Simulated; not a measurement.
## SiOs: a sublattice moved along a line

Method: DFT LDA, scalar-relativistic, plane waves, PAW. Settings: plane waves to 420 eV, k-mesh 16×16×16 (Γ-centred), Gaussian smearing 0.15 eV. Spin–orbit coupling is left out, which can shift energies with elements as heavy as these. No spin polarisation. Energies are free energies at this smearing, counted from the undisturbed cell; pressure is positive in compression.

The starting cell (as given, not relaxed at this level; it stands at -5.7 GPa, and it needn't be the usual structure):

```
Si Os
1.0
     2.93779    0.00000    0.00000
     0.00000    2.93779    0.00000
     0.00000    0.00000    2.93779
Si Os
1 1
Direct
  0.50000 0.50000 0.50000
  0.00000 0.00000 0.00000
```

Every Si atom is moved by x along the Cartesian unit vector (-0.577, -0.577, -0.577); the cell and all other atoms stay fixed. The cell is metallic on the mesh throughout.

| x (Å) | ΔE (meV/cell) | force along x on the moved atoms (eV/Å) | pressure (GPa) |
| --- | --- | --- | --- |
| -0.5000 | 1151.1 | 6.93 | 25.1 |
| -0.2500 | 181.0 | 1.73 | 1.1 |
| 0.0000 | 0.0 | 0.00 | -5.7 |
| 0.1250 | 38.5 | -0.65 | -4.1 |
| 0.3125 | 313.9 | -2.56 | 5.3 |
| 0.3750 | 506.6 | -3.66 | 10.5 |
| 0.4375 | 778.0 | -5.09 | 17.1 |

By symmetry 0.5000 repeats -0.5000, -0.3750 repeats 0.3750, 0.2500 repeats -0.2500, -0.1250 repeats 0.1250 in energy, with the opposite slope along the path.

Run times: 7 of the runs behind this (LDA single point; inputs of 2 atoms) took 3.3 to 15 s of wall time each (median 14 s), on one thread (processor not recorded). Launch command: `dft run input.yaml --threads 1 --pin off --max-ram 1228MiB --backend cpu --events-out ev --progress --plain --runs-dir out`. The program was a development build.
